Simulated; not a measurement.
# Mn3AlC: energy against volume, part 3 of 4

Aim, for Mn3AlC: follow energy and moments against volume.

DFT PBE, scalar-relativistic, plane waves, PAW. Earlier steps stand in the parts before.

## 7. V/V0 = 1.04, start: ferromagnetic

File input.yaml:

```yaml
crystal:
  lattice:
    - [4.0128686062, 0.0, 0.0]
    - [0.0, 4.0128686062, 0.0]
    - [0.0, 0.0, 4.0128686062]
  atoms:
    - { symbol: Mn, position: [0.0, 0.5, 0.5], spin: 4.0 }
    - { symbol: Mn, position: [0.5, 0.5, 0.0], spin: 4.0 }
    - { symbol: Mn, position: [0.5, 0.0, 0.5], spin: 4.0 }
    - { symbol: Al, position: [0.0, 0.0, 0.0] }
    - { symbol: C, position: [0.5, 0.5, 0.5] }
basis:
  ecutwfc: 420
kpoints:
  mp_grid: { grid: [10, 10, 10] }
hamiltonian:
  xc: pbe
scf:
  occupations: { method: gaussian, width: 0.1 }
  lower_state_search: "off"
output:
  forces: true
  stress: true
  eigenvalues: true
  populations: true
magnetization:
  spin_polarized: true
```

On the command line:

```
$ dft run input.yaml --threads 1 --pin off --max-ram 2560MiB --backend cpu --events-out ev --progress --plain --runs-dir out
```

The log of the run:

```text
[... 49 lines left out ...]
SCF 1 converged in 15 iterations: F = -12485.240456 eV  dr2 = 8.17e-10
SCF converged after 15 iterations
Magnetization: 6.4447 μB (29.2223 up, 22.7777 down)
Absolute magnetization: 7.4886 μB (∫|ρ↑−ρ↓|, with the PAW one-centre terms)
Spin contamination: 0.1845 ħ² per cell (⟨S²⟩ above its minimum at these occupations)
Per-site moments (μB) at R_I (Å): [(2.038059761891514, 0.82765415002875), (2.038059761891517, 0.82765415002875), (2.038059761891514, 0.82765415002875), (-0.16850449238996434, 1.1704797239250346), (-0.20446281202671715, 0.82765415002875)]
Free energy (F): -12485.240456 eV
Harris-Foulkes:  -12485.240456 eV  (|F-HF|=2.00e-10)
Internal energy: -12485.211048 eV  (E = F + TS)
E sigma→0 (E₀):  -12485.225752 eV
Entropy (-TS):   -0.029408 eV (-5.882 meV/atom)
Fermi energy:    13.069718 eV
--- Per-component energies (eV) ---
  E_band       = -755.502575
  E_kinetic    = 1021.682113
  E_local      = -6934.318808  (includes V_loc(G=0)·N_el)
  E_nonlocal   = 761.767031
  E_hartree    = 2912.947871
  E_xc         = -426.858119
  E_vxc        = -522.521764  (∫ρ·V_xc dr)
  E_paw        = -4467.349629  (= ΣΔE_a)
  E_vpaw       = -908.008091  (= ΣTr[D̂ρ^β])
  E_aug_tail   = -0.000022  (compensation charges beyond the density's cutoff)
  E_ewald      = -5353.081486
  E_smearing   = -0.029408  (= −TS)
  E_closure    = -0.000000  (closes the sum)
  Σ components = -12485.240456   (vs F -12485.240456, Δ=0.00e0)
--- Forces (eV/Å), atoms counted from 1 ---
  atom   1  Mn     0.00000000     0.00000000    -0.00000000
  atom   2  Mn     0.00000000    -0.00000000     0.00000000
  atom   3  Mn    -0.00000000    -0.00000000     0.00000000
  atom   4  Al    -0.00000000    -0.00000000    -0.00000000
  atom   5  C      0.00000000     0.00000000    -0.00000000
  max |Σ_I F_I| component: 1.35e-28 eV/Å
--- Stress (GPa, compression-positive) ---
      -18.699489       0.000000       0.000000
        0.000000     -18.699489       0.000000
        0.000000      -0.000000     -18.699489
  P = ⅓ Tr σ = -18.6995 GPa (-186.995 kbar)
--- Band table (eV; the first three rows and the last of 112) ---
  k-point 0 ↑: bands = ["-67.3604", "-67.3319", "-67.3319", "-36.1644", "-36.1644", "-36.1644", "-36.1085", "-36.1085", "-36.1085", "-36.0047", "-36.0047", "-36.0047", "0.2972", "5.7186", "9.7444", "9.7444", "9.7444", "9.7533", "9.7533", "10.0511", "10.0511", "10.0511", "11.5337", "11.5337", "11.5337", "11.8941", "11.8941", "12.5794", "12.8336", "12.8336", "12.8336", "15.6283", "15.8362", "15.8362", "15.8362", "17.9900", "17.9900", "22.3506", "23.6414"]
  k-point 1 ↑: bands = ["-67.3598", "-67.3326", "-67.3319", "-36.1627", "-36.1627", "-36.1618", "-36.1090", "-36.1090", "-36.1087", "-36.0076", "-36.0060", "-36.0060", "0.3583", "5.7667", "9.4354", "9.6381", "9.6381", "9.7678", "9.8164", "9.9873", "10.0835", "10.0835", "11.5065", "11.5631", "11.5631", "11.8961", "11.9103", "12.5395", "12.8337", "12.8936", "12.8936", "15.4333", "15.9256", "15.9256", "15.9869", "18.0055", "18.3818", "22.5930", "22.8946"]
  k-point 2 ↑: bands = ["-67.3580", "-67.3343", "-67.3319", "-36.1578", "-36.1578", "-36.1545", "-36.1105", "-36.1105", "-36.1090", "-36.0155", "-36.0093", "-36.0093", "0.5285", "5.8812", "8.7585", "9.4406", "9.4406", "9.8330", "9.8494", "9.9953", "10.0988", "10.0988", "11.4315", "11.6188", "11.6188", "11.7553", "11.8999", "12.4228", "12.8340", "13.0717", "13.0717", "15.3596", "16.0647", "16.1660", "16.1660", "18.0533", "19.3449", "21.8337", "21.8337"]
  k-point 55 ↓: bands = ["-64.8387", "-64.8387", "-64.8387", "-34.0922", "-33.8748", "-33.8748", "-33.5530", "-33.5530", "-33.5530", "-33.4317", "-33.4317", "-33.4317", "2.4292", "7.1115", "7.1115", "7.1115", "8.0685", "11.0058", "11.0058", "11.0058", "12.5526", "12.5526", "12.5526", "13.0532", "13.0532", "13.0532", "14.2932", "14.2932", "14.9466", "14.9466", "14.9466", "16.2333", "16.4596", "16.4596", "16.4596", "22.2800", "22.2800", "22.2800", "23.8788"]
--- Löwdin populations: 5 sites ---
  site symbol       q [e]    m [muB]
     0     Mn     14.3825     2.4037
     1     Mn     14.3825     2.4037
     2     Mn     14.3825     2.4037
     3     Al      3.6440    -0.4019
     4      C      4.8167    -0.3244
  spilling = 0.007535 (of n_electrons = 52.000000)
```

Run time: 15 s. Hardware: 1 thread of INTEL XEON PLATINUM 8581C at 2.10GHz (Emerald Rapids), shared host; peak memory 0.53 GiB.

This run gives -2497.0452 eV/atom at zero smearing, pressure -18.70 GPa and no gap on the mesh. Site moments in spheres: Mn +2.04 (×3), Al -0.17, C -0.20 μB; cell moment 6.44 μB.

## 8. V/V0 = 1.1, start: ferromagnetic

input.yaml, as its differences from that of step 7:

```diff
@@ -2,5 +2,5 @@
   lattice:
-    - [4.0128686062, 0.0, 0.0]
-    - [0.0, 4.0128686062, 0.0]
-    - [0.0, 0.0, 4.0128686062]
+    - [4.0886009176, 0.0, 0.0]
+    - [0.0, 4.0886009176, 0.0]
+    - [0.0, 0.0, 4.0886009176]
   atoms:
```

On the command line:

```
$ dft run input.yaml --threads 1 --pin off --max-ram 2560MiB --backend cpu --events-out ev --progress --plain --runs-dir out
```

The log of the run:

```text
Warning: RAYON_NUM_THREADS=1 ignored (pool sized by the plan → 1); use --threads N
[... 10 set-up lines as earlier in the session ...]
Crystal: 5 atoms, lattice volume = 68.348 Å³
Basis set: ecut = 420 eV, 1357 PW (Γ), exchange–correlation on 60×60×60 points (8 copies of the dense FFT grid, shifted against one another)
Bands: 39, of which v1, the nominal top of the filled ones, is band 26 counted from 1 (25 counted from 0)
[... 1 set-up line as earlier in the session ...]
Space group: Pm-3m (ITA 221), of the structure as read, at distance tolerance 4.1e-5 Å
Magnetic group: BNS 221.92 (UNI 1594), of the structure as read, at distance tolerance 4.1e-5 Å
k-points: 56 of 1000
[... 7 set-up lines as earlier in the session ...]
Initial density: superposition of atomic densities (chi_scale 0.1, normalization cell, long waves kept (reshape's long-wave potential 0.01 eV rms))
Starting moments: Σ|m| = 12 μB on 3 of 5 sites
[... 2 set-up lines as earlier in the session ...]
SCF iter   1: F=—  HF=-12485.400605 eV  |F-HF|=—  |Δ(HF+E_count)|=         —  Δρ=5.47e-2 (↑2.99e-2 ↓5.47e-2)  dr2=4.41e0  dr2_m=6.04e-1  M=9.660 μB ∫|m|=10.420 μB  β_m=0.30  ethr=3.10e-3  ⟨swp⟩=5.9  Hψ=14830  notcnv=0
preconditioner: auto → Kerker (q_TF=auto, 2.607 Å⁻¹)  [metal: Δε(μ)=0.010 eV  Ē_g=7.519 eV  σ=0.100 eV  W_gap=0.06  n_scr=18 (ndim 8)  ℏωp=23.8 eV  f_vac=0.000  D(μ)=3.03/eV (n_scr^D=26)]
spin=Collinear: Kerker preconditioning applied to the charge; magnetization (m = ρ↑ − ρ↓) channel mixes plain (no charge-response kernel on spin).
SCF iter   2: F=—  HF=-12484.934279 eV  |F-HF|=—  |Δ(HF+E_count)|=   4.66e-1  Δρ=4.24e-2 (↑3.14e-2 ↓4.24e-2)  dr2=1.67e0  dr2_m=7.11e-1  M=9.501 μB ∫|m|=10.366 μB  β_m=0.30  ethr=3.10e-3  ⟨swp⟩=2.1  Hψ=6285  notcnv=0  defer=399
Mixer restart at iter 2: flushing history
spin-set hold released at iteration 2 (the charge has settled, or the pull on large starting moments outlasts its swing): the magnetisation degrees of freedom join the quasi-Newton model from the next iteration; the mixer history was flushed
SCF iter   3: F=—  HF=-12484.868009 eV  |F-HF|=—  |Δ(HF+E_count)|=   6.63e-2  Δρ=3.28e-2 (↑2.76e-2 ↓3.28e-2)  dr2=7.73e-1  dr2_m=5.10e-1  M=9.290 μB ∫|m|=10.215 μB  β_m=0.61  ethr=3.10e-3  ⟨swp⟩=2.0  Hψ=4923  notcnv=0  defer=399
SCF iter   4: F=—  HF=-12484.878807 eV  |F-HF|=—  |Δ(HF+E_count)|=   1.08e-2  Δρ=9.12e-3 (↑4.96e-3 ↓9.12e-3)  dr2=5.66e-2  dr2_m=2.57e-2  M=8.699 μB ∫|m|=9.783 μB  β_m=0.69  ethr=1.49e-3  ⟨swp⟩=2.1  Hψ=6210  notcnv=0  defer=400
SCF iter   5: F=—  HF=-12484.882376 eV  |F-HF|=—  |Δ(HF+E_count)|=   3.57e-3  Δρ=8.38e-3 (↑8.38e-3 ↓2.42e-3)  dr2=5.81e-2  dr2_m=6.22e-3  M=8.518 μB ∫|m|=9.614 μB  β_m=0.56  ethr=1.09e-4  ⟨swp⟩=2.1  Hψ=7041  notcnv=0  defer=415
SCF iter   6: F=—  HF=-12484.871980 eV  |F-HF|=—  |Δ(HF+E_count)|=   1.04e-2  Δρ=1.33e-3 (↑1.33e-3 ↓8.97e-4)  dr2=1.34e-3  dr2_m=4.02e-4  M=8.494 μB ∫|m|=9.597 μB  β_m=0.78  ethr=1.09e-4  ⟨swp⟩=2.2  Hψ=6451  notcnv=0  defer=415
SCF iter   7: F=—  HF=-12484.871907 eV  |F-HF|=—  |Δ(HF+E_count)|=   7.30e-5  Δρ=3.86e-4 (↑3.86e-4 ↓2.62e-4)  dr2=1.71e-4  dr2_m=1.65e-5  M=8.476 μB ∫|m|=9.566 μB  β_m=0.89  ethr=2.57e-6  ⟨swp⟩=2.0  Hψ=5474  notcnv=0  defer=415
SCF iter   8: F=—  HF=-12484.871921 eV  |F-HF|=—  |Δ(HF+E_count)|=   1.39e-5  Δρ=1.49e-4 (↑1.49e-4 ↓1.22e-4)  dr2=4.48e-5  dr2_m=5.58e-7  M=8.478 μB ∫|m|=9.565 μB  β_m=0.93  ethr=3.30e-7  ⟨swp⟩=1.6  Hψ=4477  notcnv=0  defer=415
SCF iter   9: F=—  HF=-12484.871970 eV  |F-HF|=—  |Δ(HF+E_count)|=   4.91e-5  Δρ=3.28e-5 (↑3.28e-5 ↓2.68e-5)  dr2=1.87e-6  dr2_m=1.15e-8  M=8.477 μB ∫|m|=9.563 μB  β_m=0.97  ethr=8.61e-8  ⟨swp⟩=2.1  Hψ=5400  notcnv=0  defer=415
SCF iter  10: F=-12484.871970 eV  HF=-12484.871970 eV  |F-HF|=3.79e-9  |Δ(HF+E_count)|=   1.78e-7  Δρ=3.76e-6 (↑3.76e-6 ↓3.22e-6)  dr2=1.18e-8  dr2_m=5.11e-9  M=8.477 μB ∫|m|=9.563 μB  ethr=1.92e-10  ⟨swp⟩=8.7  Hψ=19324  notcnv=0
SCF 1 converged in 10 iterations: F = -12484.871970 eV  dr2 = 1.18e-8
SCF converged after 10 iterations
Magnetization: 8.4774 μB (30.2387 up, 21.7613 down)
Absolute magnetization: 9.5635 μB (∫|ρ↑−ρ↓|, with the PAW one-centre terms)
Spin contamination: 0.2594 ħ² per cell (⟨S²⟩ above its minimum at these occupations)
Per-site moments (μB) at R_I (Å): [(2.6286330626034857, 0.843273939255), (2.6286330626034853, 0.843273939255), (2.628633062603489, 0.843273939255), (-0.19325848774004648, 1.1925694416902064), (-0.2133033306517357, 0.843273939255)]
Free energy (F): -12484.871970 eV
Harris-Foulkes:  -12484.871970 eV  (|F-HF|=3.79e-9)
Internal energy: -12484.850531 eV  (E = F + TS)
E sigma→0 (E₀):  -12484.861250 eV
Entropy (-TS):   -0.021438 eV (-4.288 meV/atom)
Fermi energy:    12.282871 eV
--- Per-component energies (eV) ---
  E_band       = -794.528183
  E_kinetic    = 1015.638810
  E_local      = -7092.884719  (includes V_loc(G=0)·N_el)
  E_nonlocal   = 768.576373
  E_hartree    = 2973.584829
  E_xc         = -424.417511
  E_vxc        = -519.205362  (∫ρ·V_xc dr)
  E_paw        = -4471.420829  (= ΣΔE_a)
  E_vpaw       = -913.822222  (= ΣTr[D̂ρ^β])
  E_aug_tail   = -0.000024  (compensation charges beyond the density's cutoff)
  E_ewald      = -5253.927461
  E_smearing   = -0.021438  (= −TS)
  E_closure    = 0.000000  (closes the sum)
  Σ components = -12484.871970   (vs F -12484.871970, Δ=0.00e0)
--- Forces (eV/Å), atoms counted from 1 ---
  atom   1  Mn     0.00000000    -0.00000000     0.00000000
  atom   2  Mn     0.00000000     0.00000000    -0.00000000
  atom   3  Mn     0.00000000    -0.00000000     0.00000000
  atom   4  Al    -0.00000000     0.00000000     0.00000000
  atom   5  C      0.00000000    -0.00000000     0.00000000
  max |Σ_I F_I| component: 1.05e-28 eV/Å
--- Stress (GPa, compression-positive) ---
      -16.312560       0.000000       0.000000
        0.000000     -16.312560       0.000000
        0.000000       0.000000     -16.312560
  P = ⅓ Tr σ = -16.3126 GPa (-163.126 kbar)
--- Band table (eV; the first three rows and the last of 112) ---
  k-point 0 ↑: bands = ["-68.4327", "-68.4110", "-68.4110", "-37.2259", "-37.2259", "-37.2259", "-37.1845", "-37.1845", "-37.1845", "-37.0883", "-37.0883", "-37.0883", "-0.1992", "5.0862", "8.8364", "8.8364", "8.8364", "8.8578", "8.8578", "9.3075", "9.3075", "9.3075", "10.5145", "10.5145", "10.5145", "10.8787", "10.8787", "11.3821", "11.6003", "11.6003", "11.6003", "14.3197", "14.8901", "14.8901", "14.8901", "16.6957", "16.6957", "20.6689", "22.2398"]
  k-point 1 ↑: bands = ["-68.4322", "-68.4114", "-68.4109", "-37.2246", "-37.2246", "-37.2239", "-37.1849", "-37.1849", "-37.1846", "-37.0905", "-37.0893", "-37.0893", "-0.1420", "5.1305", "8.6296", "8.7706", "8.7706", "8.8567", "8.9154", "9.1626", "9.2932", "9.2932", "10.4914", "10.5439", "10.5439", "10.8808", "10.8991", "11.3464", "11.6004", "11.6716", "11.6716", "14.2656", "14.8633", "14.9671", "14.9671", "16.7173", "17.1026", "20.9247", "21.5573"]
  k-point 2 ↑: bands = ["-68.4309", "-68.4128", "-68.4109", "-37.2208", "-37.2208", "-37.2185", "-37.1860", "-37.1860", "-37.1848", "-37.0963", "-37.0918", "-37.0918", "0.0171", "5.2347", "8.0221", "8.6208", "8.6208", "8.9128", "8.9984", "9.0789", "9.2541", "9.2541", "10.4278", "10.5891", "10.5891", "10.7455", "10.8850", "11.2421", "11.6006", "11.8795", "11.8795", "14.2393", "14.8298", "15.1706", "15.1706", "16.7845", "18.0699", "20.5600", "20.5600"]
  k-point 55 ↓: bands = ["-65.2187", "-65.2187", "-65.2187", "-34.3811", "-34.2014", "-34.2014", "-33.9699", "-33.9699", "-33.9699", "-33.8701", "-33.8701", "-33.8701", "1.7675", "6.7055", "6.7055", "6.7055", "7.4211", "10.2692", "10.2692", "10.2692", "12.0623", "12.0623", "12.0623", "12.6769", "12.6769", "12.6769", "13.6879", "13.6879", "14.4833", "14.4833", "14.4833", "15.3433", "15.8003", "15.8003", "15.8003", "21.1550", "21.1550", "21.1550", "22.6362"]
--- Löwdin populations: 5 sites ---
  site symbol       q [e]    m [muB]
     0     Mn     14.2935     3.0780
     1     Mn     14.2935     3.0780
     2     Mn     14.2935     3.0780
     3     Al      3.8030    -0.4103
     4      C      4.9291    -0.3196
  spilling = 0.007449 (of n_electrons = 52.000000)
```

Run time: 12 s. Hardware: 1 thread of INTEL XEON PLATINUM 8581C at 2.10GHz (Emerald Rapids), shared host; peak memory 0.54 GiB.

Read-out: -2496.9723 eV/atom at zero smearing, pressure -16.31 GPa and no gap on the mesh. Site moments in spheres: Mn +2.63 (×3), Al -0.19, C -0.21 μB; cell moment 8.48 μB.

(Continued in part 4 of 4.)
